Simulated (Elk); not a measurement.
## Density of states of P

```cif
data_structure
_symmetry_space_group_name_H-M 'P2/m'
_symmetry_Int_Tables_number 10
_cell_length_a 2.4247
_cell_length_b 2.4385
_cell_length_c 4.8525
_cell_angle_alpha 90.000
_cell_angle_beta 90.240
_cell_angle_gamma 90.000
_cell_volume 28.69
loop_
_atom_site_label
_atom_site_type_symbol
_atom_site_symmetry_multiplicity
_atom_site_Wyckoff_symbol
_atom_site_fract_x
_atom_site_fract_y
_atom_site_fract_z
_atom_site_occupancy
P1 P 2 m 0.00000 0.00000 0.25057 1
```

The runs use the primitive cell with vectors (2.425, 0.000, 0.000), (0.000, 2.439, 0.000), (-0.020, 0.000, 4.852) Å, to which the k mesh refers.

Structure from Materials Project entry mp-53 (possibly hypothetical), not relaxed further.

These are results of Elk 11.2.3 with local patches, DFT, PBE, all-electron APW+lo, Dirac cores, scalar-relativistic bands, not measurements.

The runs use a Γ-centred 13×13×7 k mesh, Fermi–Dirac smearing of 0.0544 eV, R·Kmax = 8 on the mean sphere radius, lmax = 10, no spin polarisation; Elk's stock basis has no local orbital for empty d or f shells, so empty levels can lie too high; no run of a second program bears this one out, and levels, gaps and moments can depend on Elk's basis and start.

States per eV and cell, averaged over 0.4 eV, from -12.8 to 6.6 eV, with energies (bin centres) from the Fermi level; empty bins are left out. The partial columns, the largest 5 alone, are parts inside the muffin-tin spheres by angular momentum, or the part between the spheres (interstitial), summed over atoms of an element.

| E (eV) | total | interstitial | P p | P s | P d | P f |
| --- | --- | --- | --- | --- | --- | --- |
| -12.7 | 0.57 | 0.21 | 0.05 | 0.30 | 0.01 | 0.00 |
| -12.4 | 0.65 | 0.24 | 0.05 | 0.36 | 0.01 | 0.00 |
| -12.0 | 0.65 | 0.23 | 0.06 | 0.35 | 0.01 | 0.00 |
| -11.6 | 0.62 | 0.22 | 0.06 | 0.33 | 0.01 | 0.00 |
| -11.2 | 0.56 | 0.19 | 0.06 | 0.30 | 0.01 | 0.00 |
| -10.8 | 0.53 | 0.18 | 0.06 | 0.27 | 0.01 | 0.00 |
| -10.4 | 0.50 | 0.17 | 0.06 | 0.26 | 0.01 | 0.00 |
| -10.1 | 0.46 | 0.15 | 0.06 | 0.24 | 0.01 | 0.00 |
| -9.7 | 0.43 | 0.14 | 0.06 | 0.22 | 0.01 | 0.00 |
| -9.3 | 0.40 | 0.13 | 0.06 | 0.20 | 0.01 | 0.00 |
| -8.9 | 0.40 | 0.14 | 0.08 | 0.18 | 0.01 | 0.00 |
| -8.5 | 0.45 | 0.17 | 0.11 | 0.16 | 0.01 | 0.00 |
| -8.1 | 0.51 | 0.20 | 0.15 | 0.15 | 0.01 | 0.00 |
| -7.7 | 0.55 | 0.23 | 0.18 | 0.13 | 0.01 | 0.00 |
| -7.4 | 0.57 | 0.24 | 0.21 | 0.11 | 0.01 | 0.00 |
| -7.0 | 0.64 | 0.28 | 0.25 | 0.09 | 0.01 | 0.00 |
| -6.6 | 0.68 | 0.30 | 0.28 | 0.08 | 0.02 | 0.00 |
| -6.2 | 0.69 | 0.31 | 0.30 | 0.07 | 0.02 | 0.00 |
| -5.8 | 0.79 | 0.35 | 0.36 | 0.06 | 0.02 | 0.00 |
| -5.4 | 0.95 | 0.41 | 0.45 | 0.06 | 0.02 | 0.00 |
| -5.0 | 1.01 | 0.43 | 0.49 | 0.06 | 0.03 | 0.00 |
| -4.7 | 0.93 | 0.40 | 0.45 | 0.05 | 0.03 | 0.00 |
| -4.3 | 0.92 | 0.39 | 0.45 | 0.05 | 0.03 | 0.00 |
| -3.9 | 1.00 | 0.40 | 0.48 | 0.07 | 0.04 | 0.00 |
| -3.5 | 0.90 | 0.36 | 0.43 | 0.07 | 0.04 | 0.00 |
| -3.1 | 0.78 | 0.30 | 0.39 | 0.06 | 0.03 | 0.00 |
| -2.7 | 0.72 | 0.27 | 0.36 | 0.06 | 0.03 | 0.00 |
| -2.3 | 0.80 | 0.29 | 0.40 | 0.06 | 0.04 | 0.00 |
| -2.0 | 0.97 | 0.36 | 0.47 | 0.08 | 0.06 | 0.00 |
| -1.6 | 0.96 | 0.36 | 0.46 | 0.08 | 0.06 | 0.00 |
| -1.2 | 0.75 | 0.28 | 0.36 | 0.06 | 0.05 | 0.00 |
| -0.8 | 0.66 | 0.24 | 0.32 | 0.05 | 0.05 | 0.00 |
| -0.4 | 0.60 | 0.22 | 0.29 | 0.05 | 0.05 | 0.00 |
| 0.0 | 0.56 | 0.20 | 0.26 | 0.05 | 0.05 | 0.00 |
| 0.4 | 0.56 | 0.20 | 0.26 | 0.05 | 0.05 | 0.00 |
| 0.7 | 0.59 | 0.21 | 0.27 | 0.06 | 0.05 | 0.00 |
| 1.1 | 0.69 | 0.25 | 0.30 | 0.08 | 0.06 | 0.00 |
| 1.5 | 0.79 | 0.31 | 0.30 | 0.10 | 0.08 | 0.00 |
| 1.9 | 0.78 | 0.32 | 0.28 | 0.10 | 0.08 | 0.00 |
| 2.3 | 0.84 | 0.35 | 0.29 | 0.10 | 0.09 | 0.00 |
| 2.7 | 0.94 | 0.40 | 0.33 | 0.10 | 0.11 | 0.01 |
| 3.1 | 0.94 | 0.41 | 0.33 | 0.08 | 0.11 | 0.01 |
| 3.4 | 0.91 | 0.39 | 0.33 | 0.08 | 0.10 | 0.01 |
| 3.8 | 0.90 | 0.38 | 0.34 | 0.08 | 0.09 | 0.01 |
| 4.2 | 0.94 | 0.40 | 0.35 | 0.08 | 0.10 | 0.01 |
| 4.6 | 1.15 | 0.51 | 0.42 | 0.08 | 0.13 | 0.01 |
| 5.0 | 1.26 | 0.54 | 0.49 | 0.07 | 0.13 | 0.01 |
| 5.4 | 1.19 | 0.49 | 0.50 | 0.06 | 0.12 | 0.01 |
| 5.8 | 1.12 | 0.46 | 0.48 | 0.05 | 0.12 | 0.01 |
| 6.1 | 1.17 | 0.49 | 0.48 | 0.05 | 0.13 | 0.01 |
| 6.5 | 1.16 | 0.47 | 0.50 | 0.05 | 0.12 | 0.01 |

**Question.** Which of the resolved shells contributes most within 0.3 eV of the Fermi level?

**Answer.** P p, with 47 % of all states there; P d follows with 8 %.

Run time: the Elk run behind this (2 atoms in its input) took 1.9 min of wall time on one thread (processor not recorded). Command: `OMP_NUM_THREADS=1 elk`.
